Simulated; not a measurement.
EuZn2P2:

```xyz
5
Lattice="4.0642 0.0000 0.0000 -2.0321 3.5197 0.0000 0.0000 0.0000 6.9107" Properties=species:S:1:pos:R:3 pbc="T T T"
Eu    0.0000    0.0000    0.0000
Zn    0.0000    2.3465    4.3818
Zn    2.0321    1.1732    2.5289
P     0.0000    2.3465    1.8675
P     2.0321    1.1732    5.0432
```

The cell is a database's computed one.

Base run:

```yaml
Program: an electronic-structure code
Functional: BLYP
Potentials_or_basis: built-in PAW
Cutoff: "420 eV (not typed: the program's choice for these potentials)"
k_mesh: 8 × 8 × 4
Occupations: fermi-dirac, width 0.05 eV
Spin: collinear spin, ferromagnetic start
Starting_moments: "[7.0, 0.0, 0.0, 0.0, 0.0] μB"
```

Its results: band gap on the k mesh none (metal or under the smearing width); pressure 5.2 GPa; net moment 6.99 μB per cell; site moments Eu +6.74; Zn +0.01; P -0.01 μB; largest force 0.279 eV/Å.

Q: The run is repeated on the same cell with these changes: functional from BLYP to RPBE. What comes out?

A: Band gap on the k mesh none (metal or under the smearing width); pressure 3.0 GPa; net moment 7.00 μB per cell; site moments Eu +6.73; Zn +0.00; P -0.03 μB; largest force 0.240 eV/Å.

Caveats: spin-orbit coupling is left out, which moves the levels of the heavy elements; a cell with one magnetic atom can't hold antiferromagnetic order, which such compounds often take; without U or exact exchange the f levels are misplaced, which can close gaps and shift moments and volumes; the PAW data sets come from PBE, with cores solved anew for the run's functional, which leaves a small shift of forces and pressure.

Wall times with 5 atoms in the input: RPBE band structure, 59 s; BLYP band structure, 62 s. They ran on 2 threads of Intel Xeon at 2.5 GHz (Skylake/Cascade Lake). Launch command: `dft run input.yaml --threads 2 --pin off --max-ram 5632MiB --backend cpu --events-out ev --progress --plain --runs-dir out`. This isn't a like-for-like benchmark. The hosts were shared, so the times are rough. The program was a development build.
